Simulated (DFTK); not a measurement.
NaBi:

```
Bi Na
1.0
     3.40520    0.00000    0.00000
     0.00000    3.40520    0.00000
     0.00000    0.00000    4.86714
Bi Na
1 1
Direct
  0.00000 0.00000 0.00000
  0.50000 0.50000 0.50000
```

The cell is a database's computed one.

Base run:

| Property | Result |
| --- | --- |
| Program | DFTK 0.8.2 |
| Functional | PBE |
| Potentials or basis | cp2k.nc.sr.pbe.v0_1.largecore.gth (PBE, GTH, large core) |
| Cutoff | 544 eV |
| k mesh | 8 × 8 × 6 |
| Occupations | fermi-dirac, width 0.05 eV |
| Spin | no spin polarisation |

Its results: band gap on the k mesh none (metal or under the smearing width); pressure 0.8 GPa.

Problem. After a change of settings the same cell gave: band gap on the k mesh none (metal or under the smearing width); pressure -2.7 GPa. Which change was it?
A. functional from PBE to TASK; cutoff from 544 eV to 707 eV
B. potentials or basis from cp2k.nc.sr.pbe.v0_1.largecore.gth (PBE, GTH, large core) to dojo.nc.sr.pbe.v0_4_1.standard.upf (PBE); cutoff from 544 eV to 1197 eV; valence electrons from 6 to 24
C. functional from PBE to LDA; potentials or basis from cp2k.nc.sr.pbe.v0_1.largecore.gth (PBE, GTH, large core) to cp2k.nc.sr.lda.v0_1.largecore.gth (LDA, GTH, large core)

Solution. C.

Caveats: GTH potentials come without recommended cutoffs, and this one wasn't checked for convergence; spin-orbit coupling is left out, which moves the levels of the heavy elements; this set keeps more shells in the core, which shifts pressures and gaps.

Wall times with 2 atoms in the input: LDA band structure, 39 s; PBE band structure, 53 s; TASK band structure, 2.6 min; PBE single point, 5.1 min. They ran on one thread of Intel Xeon Platinum 8375C (Ice Lake) or Intel Xeon Platinum 8488C (Sapphire Rapids). Launch command: `julia --threads=1 run.jl`. This isn't a like-for-like benchmark. The hosts were shared, so the times are rough.
